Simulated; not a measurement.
Crystal: HfN.

```
Hf N
1.0
     0.00000    2.45482    2.45482
     2.45482    0.00000    2.45482
     2.45482    2.45482    0.00000
Hf N
1 1
Cartesian
  0.0000 0.0000 0.0000
  1.2274 1.2274 1.2274
```

The cell comes from a database or a generator and needn't be the stable form of this composition.

Base run:

| Property | Result |
| --- | --- |
| Program | unnamed code |
| Functional | PBEsol |
| Potentials or basis | all-electron LAPW, scalar-relativistic |
| Cutoff | 392 eV |
| Density cutoff | 1568 eV |
| Basis error allowed | 0.001 eV/atom |
| k mesh | 9 × 9 × 9 |
| Occupations | fermi-dirac, width 0.05 eV |
| Spin | no spin polarisation |
| Hubbard terms | Hf d U = 6 eV |

Its results: band gap on the k mesh none (metal or under the smearing width); pressure 3.8 GPa.

Question: After a change of settings the same cell gave: band gap on the k mesh none (metal or under the smearing width); pressure 7.6 GPa. Which change was it?
A. potentials or basis from all-electron LAPW, scalar-relativistic to all-electron PAW datasets made for the crystal; hubbard terms from Hf d U = 6 eV to none
B. hubbard terms from Hf d U = 6 eV to Hf d U = 8 eV
C. hubbard terms from Hf d U = 6 eV to none
D. hubbard terms from Hf d U = 6 eV to Hf d U = 2 eV

Answer: B.

Caveats: U is the effective U less J, on atomic orbitals that reach past the spheres; U without spin polarisation on a metal has little footing.

Not every run made on this cell is shown here.

Timing: 9 timed runs behind this (inputs of 2 atoms) took 11 to 53 s of wall time each (median 46 s), on one thread of various Arm Neoverse and Intel Xeon processors. Of these: PBEsol single point, 19 s; PBEsol band structure, 43 s. Each time covers all that its run computed. The hosts were shared with other jobs. The program was a development build.
